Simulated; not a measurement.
# Li2FeS2: the effect of starting spin order

Li2FeS2:

```
Fe S Li
1.0
    -1.69477    2.32935    5.51885
     1.69477   -2.32935    5.51885
     1.69477    2.32935   -5.51885
Fe S Li
1 2 2
Direct
  0.00000 0.00000 0.00000
  0.13619 0.63619 0.50000
  0.86381 0.36381 0.50000
  0.30159 0.30159 0.00000
  0.69841 0.69841 0.00000
```

The cell comes from a database or a generator and needn't be the stable form of this composition.

Alike in all runs:

* Program: an electronic-structure code
* Task: single point
* Functional: PBE
* Potentials or basis: built-in PAW
* Cutoff: 420 eV (not typed: the program's choice for these potentials)
* k mesh: 10 × 10 × 10
* Occupations: fermi-dirac, width 0.05 eV

One run gave: energy over the lowest run 150.5 meV/atom; pressure -1.7 GPa; largest force 0.63 eV/Å; final net moment 0.00 μB; final largest site moment 0.00 μB. Which starting spin order did it use?
A. fm
B. random
C. spin off

C.

```tsv
starting spin order	spin	starting moments	energy over the lowest run (meV/atom)	pressure (GPa)	largest force (eV/Å)	final net moment (μB)	final largest site moment (μB)
spin off	no spin polarisation	-	150.5	-1.7	0.63	0.00	0.00
fm	collinear spin, ferromagnetic start	[3.0, 0.0, 0.0, 0.0, 0.0] μB	0.0	0.9	0.04	2.02	1.88
random	collinear spin, random start	[-1.14, 0.0, 0.0, 0.0, 0.0] μB	0.0	0.9	0.04	-2.02	1.88
```

Caveats: a cell with one magnetic atom can't hold antiferromagnetic order, which such compounds often take (some runs).

Timing: 3 timed runs behind this (PBE single point; inputs of 5 atoms) needed 9.4 s to 4.8 min of wall time each, on 2 threads of Arm Neoverse V2. Launch command: `dft run input.yaml --threads 2 --pin off --max-ram 5632MiB --backend cpu --events-out ev --progress --plain --runs-dir out`. The hosts were shared, and the program was a development build.
